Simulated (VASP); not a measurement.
# HgS (F-43m) in VASP: notebook

One crystal, HgS, is run at these levels: PBE, HF, PBE+D3, PBE+D3(BJ); tasks: single point, relaxation of cell and atoms.

Program: VASP 6.6.1. These are calculated values, not measurements. Logs are shortened: lines on timing, memory, paths and dates and some standing lists are left out, and cuts for length are marked.

### 1 The structure

It takes space group F-43m (No. 216, cubic). The conventional cell has a = 5.852 Å, b = 5.852 Å, c = 5.852 Å, α = 90.00°, β = 90.00°, γ = 90.00°. Around Hg (site symmetry -43m) lie 4 S at 2.53 Å. S (site symmetry -43m) has 4 Hg at 2.53 Å as nearest neighbours.

Measurements of this composition are mostly on another form, of space group No. 152.

### 2 Single point, PBE

The input, INCAR:

```
  ALGO = Normal
  EDIFF = 1E-7
  ENCUT = 520
  GGA = PE
  ISIF = 2
  ISMEAR = 0
  LASPH = T
  LCHARG = F
  LREAL = F
  LWAVE = F
  NBANDS = 16
  NELM = 60
  PREC = Accurate
  SIGMA = 0.027000000000000003
```

The input, KPOINTS:

```
k-points
0
Gamma
  8 8 8
```

The input, POSCAR:

```
HgS
1.0
    0.0000000000      2.9258500000      2.9258500000
    2.9258500000      0.0000000000      2.9258500000
    2.9258500000      2.9258500000      0.0000000000
Hg S
1 1
Direct
    0.0000000000      0.0000000000      0.0000000000
    0.7500000000      0.7500000000      0.7500000000
```

Potentials or basis: VASP PAW PBE potentials, release 64 (Hg, S).

Launch:

```bash
> cat potpaw_PBE.64/Hg/POTCAR potpaw_PBE.64/S/POTCAR > POTCAR
> mpirun -np 1 vasp_std > vasp.out
```

OUTCAR:

```text
EDIFF = 1E-7
   ENCUT = 520
   GGA = PE
   ISIF = 2
   ISMEAR = 0
   LASPH = T
   LREAL = F
   NELM = 60
   PREC = Accurate

 ion  position               nearest neighbor table
   1  0.000  0.000  0.000-   2 2.53   2 2.53   2 2.53   2 2.53
   2  0.750  0.750  0.750-   1 2.53   1 2.53   1 2.53   1 2.53

  LATTYP: Found a face centered cubic cell.
 ALAT       =     5.8517000000

  Lattice vectors:

 A1 = (   0.0000000000,   2.9258500000,   2.9258500000)
 A2 = (   2.9258500000,   0.0000000000,   2.9258500000)
 A3 = (   2.9258500000,   2.9258500000,   0.0000000000)

Analysis of symmetry for initial positions (statically):
=====================================================================
 Subroutine PRICEL returns:
 Original cell was already a primitive cell.

 Routine SETGRP: Setting up the symmetry group for a
 face centered cubic supercell.

 Subroutine GETGRP returns: Found 24 space group operations
 (whereof 24 operations were pure point group operations)
 out of a pool of 48 trial point group operations.

The static configuration has the point symmetry T_d .

Analysis of symmetry for dynamics (positions and initial velocities):
=====================================================================
 Subroutine PRICEL returns:
 Original cell was already a primitive cell.

 Routine SETGRP: Setting up the symmetry group for a
 face centered cubic supercell.

 Subroutine GETGRP returns: Found 24 space group operations
 (whereof 24 operations were pure point group operations)
 out of a pool of 48 trial point group operations.

The dynamic configuration has the point symmetry T_d .

 Subroutine INISYM returns: Found 24 space group operations
 (whereof 24 operations are pure point group operations),
 and found     1 'primitive' translations

----------------------------------------------------------------------------------------

                                     Primitive cell

  volume of cell :      50.0941

  direct lattice vectors                    reciprocal lattice vectors
     0.000000000  2.925850000  2.925850000    -0.170890510  0.170890510  0.170890510
     2.925850000  0.000000000  2.925850000     0.170890510 -0.170890510  0.170890510
     2.925850000  2.925850000  0.000000000     0.170890510  0.170890510 -0.170890510

  length of vectors
     4.137776751  4.137776751  4.137776751     0.295991047  0.295991047  0.295991047

  position of ions in fractional coordinates (direct lattice)
     0.000000000  0.000000000  0.000000000
     0.750000000  0.750000000  0.750000000

  ion indices of the primitive-cell ions
   primitive index   ion index
                 1           1
                 2           2

----------------------------------------------------------------------------------------

 KPOINTS: k-points

Automatic generation of k-mesh.
 Grid dimensions read from file:
 generate k-points for:    8    8    8

 Generating k-lattice:

  Cartesian coordinates                     Fractional coordinates (reciprocal lattice)
    -0.021361314  0.021361314  0.021361314     0.125000000  0.000000000  0.000000000
     0.021361314 -0.021361314  0.021361314     0.000000000  0.125000000  0.000000000
     0.021361314  0.021361314 -0.021361314     0.000000000  0.000000000  0.125000000

  Length of vectors
     0.036998881  0.036998881  0.036998881

  Shift w.r.t. Gamma in fractional coordinates (k-lattice)
     0.000000000  0.000000000  0.000000000

 Subroutine IBZKPT returns following result:
 ===========================================

 Found     29 irreducible k-points:

 Following reciprocal coordinates:
            Coordinates               Weight
  0.000000  0.000000  0.000000      1.000000
  0.125000  0.000000  0.000000      8.000000
  0.250000  0.000000  0.000000      8.000000
  0.375000  0.000000  0.000000      8.000000
  0.500000  0.000000  0.000000      4.000000
  0.125000  0.125000  0.000000      6.000000
[... 16 lines left out ...]
  0.500000  0.250000  0.125000     48.000000
 -0.375000  0.250000  0.125000     24.000000
 [... further k-points ...]
   k-points           NKPTS =     29   k-points in BZ     NKDIM =     29   number of bands    NBANDS=     16
   number of dos      NEDOS =    301   number of ions     NIONS =      2
   total plane-waves  NPLWV =  32768
   dimension x,y,z NGX =    32 NGY =   32 NGZ =   32
   dimension x,y,z NGXF=    64 NGYF=   64 NGZF=   64
   ions per type =               1   1
   NGX,Y,Z   is equivalent  to a cutoff of  12.86, 12.86, 12.86 a.u.
   NGXF,Y,Z  is equivalent  to a cutoff of  25.71, 25.71, 25.71 a.u.
 SYSTEM =  unknown system
   PREC   = accura    normal or accurate (medium, high low for compatibility)
   ISTART =      0    job   : 0-new  1-cont  2-samecut
   ICHARG =      2    charge: 1-file 2-atom 10-const
   ISPIN  =      1    spin polarized calculation?
   LNONCOLLINEAR =      F non collinear calculations
   LSORBIT =      F    spin-orbit coupling
   LASPH  =      T    aspherical Exc in radial PAW
   ENCUT  =  520.0 eV  38.22 Ry    6.18 a.u.   7.69  7.69  7.69*2*pi/ulx,y,z
   NELM   =     60;   NELMIN=  2; NELMDL= -5     # of ELM steps
   EDIFF  = 0.1E-06   stopping-criterion for ELM
   LREAL  =      F    real-space projection
   EDIFFG = 0.1E-05   stopping-criterion for IOM
   NSW    =      0    number of steps for IOM
   IBRION =     -1    ionic relax: 0-MD 1-quasi-New 2-CG
   NFREE  =      0    steps in history (QN), initial steepest desc. (CG)
   ISIF   =      2    stress and relaxation
   ISYM   =      2    0-nonsym 1-usesym 2-fastsym
   POTIM  = 0.5000    time-step for ionic-motion
   TEBEG  =    0.0;   TEEND  =   0.0 temperature during run
   PSTRESS=    0.0 pullay stress
   NELECT =      18.0000    total number of electrons
   NUPDOWN=      -1.0000    fix difference up-down
   EMIN   =  10.00;   EMAX   =-10.00  energy-range for DOS
   EFERMI =   0.00;   METHOD = LEGACY
   ISMEAR =     0;   SIGMA  =   0.03  broadening in eV -4-tet -1-fermi 0-gaus
   EFERMI_NEDOS =   21; number of points for ismear=-14 and -15
   IALGO  =     38    algorithm
   IMIX   =      4    mixing-type and parameters
     AMIX     =   0.40;   BMIX     =  1.00
     AMIX_MAG =   1.60;   BMIX_MAG =  1.00
  volume/ion in A,a.u.               =      25.05       169.03
  Fermi-wavevector in a.u.,A,eV,Ry     =   1.163868  2.199391 18.430288  1.354588
  Thomas-Fermi vector in A             =   2.300412
   LORBIT       =      0    0 simple, 1 ext, 2 COOP (PROOUT), +10 PAW based schemes
   GGA     = PE    functional components
   LHFCALC =     F    Hartree Fock is set to
   AEXX    =    0.0000 exact exchange contribution
   IVDW    =     0    specifies the selected vdW correction
   LEPSILON=     F    determine dielectric tensor
   LRPA    =     F    only Hartree local field effects (RPA)
 non-spin polarized calculation
 Gauss-broadening in eV      SIGMA  =   0.03
  energy-cutoff  :      520.00
  volume of cell :       50.09
 maximum number of plane-waves:      1365
   NGX = 15   NGY = 15   NGZ = 15

 number of electron      17.9999999 magnetization

 Free energy of the ion-electron system (eV)
  ---------------------------------------------------
  ext. energy  EPLUGINS =         0.00000000
  ---------------------------------------------------
  free energy    TOTEN  =        -4.50131353 eV

  energy without entropy =       -4.50123218  energy(sigma->0) =       -4.50127285

 E-fermi :   2.1477     XC(G=0):  -9.2966

 val. band max:        2.1394556157   @ k =   0.0000   0.0000   0.0000
 cond. band min:       2.9425094512   @ k =   0.1250   0.0000   0.0000
 fundamental gap:      0.8030538354
 Fermi energy:         2.1476789285

 k-point     1 :       0.0000    0.0000    0.0000
  band No.  band energies     occupation
      1     -11.1494      2.00000
      2      -4.9673      2.00000
      3      -4.9673      2.00000
      4      -4.9673      2.00000
      5      -4.0538      2.00000
      6      -4.0538      2.00000
[... 8 lines left out ...]
     15      13.7204      0.00000
     16      13.7204      0.00000

 k-point     2 :       0.1250    0.0000    0.0000
  band No.  band energies     occupation
      1     -11.0734      2.00000
      2      -4.9407      2.00000
      3      -4.9301      2.00000
      4      -4.9301      2.00000
      5      -4.0565      2.00000
      6      -4.0565      2.00000
[... 8 lines left out ...]
     15      13.1045      0.00000
     16      13.1045      0.00000

 k-point     3 :       0.2500    0.0000    0.0000
  band No.  band energies     occupation
      1     -10.8849      2.00000
      2      -4.8479      2.00000
      3      -4.8479      2.00000
      4      -4.7903      2.00000
      5      -4.0475      2.00000
      6      -4.0475      2.00000
[... 8 lines left out ...]
     15      12.8034      0.00000
     16      12.8576      0.00000

 k-point     4 :       0.3750    0.0000    0.0000
  band No.  band energies     occupation
      1     -10.6897      2.00000
      2      -4.7822      2.00000
      3      -4.7822      2.00000
      4      -4.3613      2.00000
      5      -4.0094      2.00000
      6      -4.0094      2.00000
[... 8 lines left out ...]
     15      13.4608      0.00000
     16      13.4608      0.00000
[... 324 lines left out ...]
 k-point    22 :       0.3750    0.2500    0.1250
  band No.  band energies     occupation
      1     -10.7421      2.00000
      2      -4.8487      2.00000
      3      -4.7176      2.00000
      4      -4.6457      2.00000
      5      -4.0944      2.00000
      6      -3.9720      2.00000
[... 8 lines left out ...]
     15      13.8659      0.00000
     16      15.3721      0.00000

 k-point    23 :       0.5000    0.2500    0.1250
  band No.  band energies     occupation
      1     -10.5843      2.00000
      2      -4.7308      2.00000
      3      -4.6604      2.00000
      4      -4.3606      2.00000
      5      -4.0092      2.00000
      6      -3.9110      2.00000
[... 8 lines left out ...]
     15      14.5424      0.00000
     16      14.7826      0.00000

 k-point    24 :      -0.3750    0.2500    0.1250
  band No.  band energies     occupation
      1     -10.5182      2.00000
      2      -4.7067      2.00000
      3      -4.6284      2.00000
      4      -4.1303      2.00000
      5      -4.0246      2.00000
      6      -3.5995      2.00000
[... 8 lines left out ...]
     15      14.0795      0.00000
     16      14.8413      0.00000

 [... further k-points ...]

------------------------ aborting loop because EDIFF is reached ----------------------------------------

  FORCE on cell =-STRESS in cart. coord.  units (eV):
  Direction    XX          YY          ZZ          XY          YZ          ZX
  --------------------------------------------------------------------------------------
  -------------------------------------------------------------------------------------
  Total        1.4313821      1.4313821      1.4313821     -0.0000000      0.0000000     -0.0000000
  in kB       45.7804433     45.7804433     45.7804433     -0.0000000      0.0000000     -0.0000000
  external PRESSURE =      45.7804433 kB  Pullay stress =       0.0000000 kB

 VOLUME and BASIS-vectors are now :
 -----------------------------------------------------------------------------
  energy-cutoff  :      520.00
  volume of cell :       50.09
      direct lattice vectors                 reciprocal lattice vectors
     0.000000000  2.925850000  2.925850000    -0.170890510  0.170890510  0.170890510
     2.925850000  0.000000000  2.925850000     0.170890510 -0.170890510  0.170890510
     2.925850000  2.925850000  0.000000000     0.170890510  0.170890510 -0.170890510

 POSITION                                       TOTAL-FORCE (eV/Angst)
 -----------------------------------------------------------------------------------
      0.00000      0.00000      0.00000        -0.000000     -0.000000     -0.000000
      4.38877      4.38877      4.38877         0.000000      0.000000      0.000000
 -----------------------------------------------------------------------------------
    total drift:                                0.000000      0.000000      0.000000

  FREE ENERGIE OF THE ION-ELECTRON SYSTEM (eV)
  ---------------------------------------------------
  free  energy   TOTEN  =        -4.5013135265 eV

  energy  without entropy=       -4.5012321772  energy(sigma->0) =       -4.50127285
```

Run time: 16 s. Hardware: 1 thread of Intel Xeon Platinum 8488C (Sapphire Rapids), shared host; peak memory 0.18 GiB.

What came out:

* Free energy: -4.5013 eV
* Pressure: 4.6 GPa
* Band gap on the k mesh: none (metal or under the smearing width)

### 3 Relaxation of cell and atoms, HF

POSCAR is that of step 2.

The input, INCAR.step1:

```
PREC = Accurate
ENCUT = 600
EDIFF = 1E-5
ISMEAR = -1
SIGMA = 0.05
LREAL = F
LASPH = T
NELM = 80
ALGO = Normal
LWAVE = T
LCHARG = F
GGA = PE
```

The input, INCAR.step2:

```
PREC = Accurate
ENCUT = 600
EDIFF = 1E-6
ISMEAR = -1
SIGMA = 0.05
LREAL = F
LASPH = T
NELM = 80
ALGO = Normal
ISIF = 3
LWAVE = F
LCHARG = F
GGA = PE
LHFCALC = T
AEXX = 1.0
ALDAC = 0.0
AGGAC = 0.0
PRECFOCK = Normal
HFRCUT = -1
IBRION = 2
NSW = 40
EDIFFG = -0.01
ISTART = 1
```

The input, KPOINTS:

```
regular mesh
0
Gamma
  4 4 4
```

Potentials or basis: VASP PAW PBE potentials, release 64 (Hg, S).

Launch:

```bash
> cat potpaw_PBE.64/Hg/POTCAR potpaw_PBE.64/S/POTCAR > POTCAR
> cp INCAR.step1 INCAR
> mpirun -np 1 vasp_std > vasp.out
> cp INCAR.step2 INCAR
> mpirun -np 1 vasp_std > vasp.out
```

Wall time 30 min (1 thread of Intel Xeon Platinum 8488C (Sapphire Rapids), shared host); peak memory 0.21 GiB.

Results (log left out):

```yaml
Free_energy: -10.7016 eV
Relaxed_volume: 27.81 Å³/atom
Relaxed_cell: a = 4.285 Å, b = 4.285 Å, c = 4.285 Å, α = 60.00°, β = 60.00°, γ = 60.00°
Space_group_after_relaxing_to_0.05_Å: F-43m (No. 216)
Energy_gained_by_relaxing: 60.4 meV/atom
Ionic_steps: 3
Pressure_after_relaxing: 0.0 GPa
Band_gap_on_the_k_mesh: 6.35 eV, direct
```

Step by step:
```csv
step,energy change (eV),largest force (eV/Å),pressure (GPa),volume (Å³)
1,0.0000,0.0000,7.72,50.09
2,-0.0796,0.0000,-3.34,59.36
3,-0.1208,0.0000,0.01,55.62
```

Final structure:
```xyz
2
Lattice="0.0000 3.0296 3.0296 3.0296 0.0000 3.0296 3.0296 3.0296 0.0000" Properties=species:S:1:pos:R:3 pbc="T T T"
Hg    0.0000    0.0000    0.0000
S     4.5445    4.5445    4.5445
```

Levels at points of the mesh, in eV from the valence-band top:
```csv
k point,band 5,band 6,band 7,band 8,band 9,band 10,band 11,band 12,band 13
"(0.00, 0.00, 0.00)",-9.53,-9.53,0.00,0.00,0.00,6.35,13.60,13.60,13.60
"(0.50, 0.00, 0.00)",-9.49,-9.13,-5.93,-1.06,-1.06,8.73,14.23,14.23,14.27
"(0.50, 0.50, 0.00)",-9.43,-9.06,-5.51,-2.51,-2.51,10.06,10.47,16.05,18.43
```

Caveat: the k mesh is coarse (spacing up to 0.46 Å⁻¹), so the values aren't converged, least of all with exact exchange; the PAW data sets were made with another functional, which shifts forces and pressure a little; spin-orbit coupling is left out, which moves the levels of the heavy elements; the volume moved by +11 % from the deposited cell, more than functionals usually miss. Zero-point motion and thermal expansion aren't in these numbers.

### 4 Single point, PBE

The input, INCAR:

```
ALGO = Fast
EDIFF = 1E-7
ENCUT = 520
GGA = PE
ISIF = 2
ISMEAR = 0
LASPH = True
LCHARG = False
LREAL = False
LWAVE = False
NBANDS = 16
NELM = 60
PREC = Accurate
SIGMA = 0.028000000000000004
```

The input, KPOINTS:

```
k-points
0
Gamma
  8 8 8
```

POSCAR is that of step 3.

Launch:

```bash
> cat potpaw_PBE.64/Hg/POTCAR potpaw_PBE.64/S/POTCAR > POTCAR
> mpirun -np 1 vasp_std > vasp.out
```

Run time: 13 s. Hardware: 1 thread of Intel Xeon Platinum 8488C (Sapphire Rapids), shared host; peak memory 0.18 GiB.

Results (log left out):

```yaml
Free_energy: -4.5013 eV
Pressure: 4.6 GPa
Band_gap_on_the_k_mesh: none (metal or under the smearing width)
```

Levels at points of the mesh, in eV from the Fermi level:
| k point | band 5 | band 6 | band 7 | band 8 | band 9 | band 10 | band 11 | band 12 | band 13 | band 14 |
| --- | --- | --- | --- | --- | --- | --- | --- | --- | --- | --- |
| (0.00, 0.00, 0.00) | -6.20 | -6.20 | -0.45 | -0.01 | -0.01 | -0.01 | 6.02 | 6.02 | 6.02 | 9.96 |
| (0.50, 0.00, 0.00) | -6.13 | -5.80 | -5.54 | -0.99 | -0.99 | 1.60 | 6.76 | 6.76 | 6.94 | 10.21 |
| (0.50, 0.50, 0.00) | -6.04 | -5.77 | -4.88 | -2.35 | -2.35 | 3.22 | 3.42 | 8.56 | 10.25 | 10.25 |

The run has no spin-orbit coupling, so splittings on Hg are missing.

(Continued in part 2 of 2.)
